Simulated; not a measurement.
**LiF under compression and expansion**

```
CELL_PARAMETERS angstrom
0.00000 2.01400 2.01400
2.01400 0.00000 2.01400
2.01400 2.01400 0.00000
ATOMIC_POSITIONS crystal
Li 0.00000 0.00000 0.00000
F 0.50000 0.50000 0.50000
```

The cell is COD entry 1010990, as deposited and not checked against the literature; nothing was relaxed.

The calculation used an electronic-structure code, DFT, PBE, all-electron LAPW, scalar-relativistic.

For LAPW: a Γ-centred 10×10×10 k mesh, Fermi–Dirac smearing of 0.03 eV, basis error target 1 meV/atom, no spin polarisation.

The cell above is scaled evenly, with fractional coordinates and shape held.

```
V/V(cell)  V (Å³/atom)  P, LAPW (GPa)  gap on the k mesh, LAPW (eV)
   0.9400        7.679           7.30                          9.64
   0.9500        7.761           6.30                          9.54
   0.9600        7.842           5.36                          9.44
   0.9750        7.965           4.02                          9.30
   0.9800        8.006           3.60                          9.25
   0.9900        8.087           2.79                          9.16
   1.0000        8.169           2.02                          9.07
   1.0100        8.251              ?                          8.98
   1.0200        8.333           0.58                          8.89
   1.0250        8.373           0.25                          8.85
   1.0400        8.496          -0.71                             ?
   1.0500        8.578          -1.31                          8.65
   1.0600        8.659          -1.88                          8.57
```

Give the missing entry: row "1.0400", column "gap on the k mesh, LAPW (eV)".

8.73.

Give the missing entry: row "1.0100", column "P, LAPW (GPa)".

1.28.

What do Birch–Murnaghan fits to the pressures give?

LAPW: V0 = 8.40 Å³/atom, B0 = 67 GPa, B0′ = 4.2.

Run times: 13 timed runs behind this (inputs of 2 atoms) took 2.6 to 4.5 s of wall time each (median 3.4 s), on one thread of Intel Xeon Platinum 8488C (Sapphire Rapids), where recorded. Launch command of the longest: `dft run input.yaml --threads 1 --pin off --max-ram 3072MiB --backend cpu --events-out ev --progress --plain --runs-dir out`. Some hosts were shared, so the times are rough. The program was a development build.
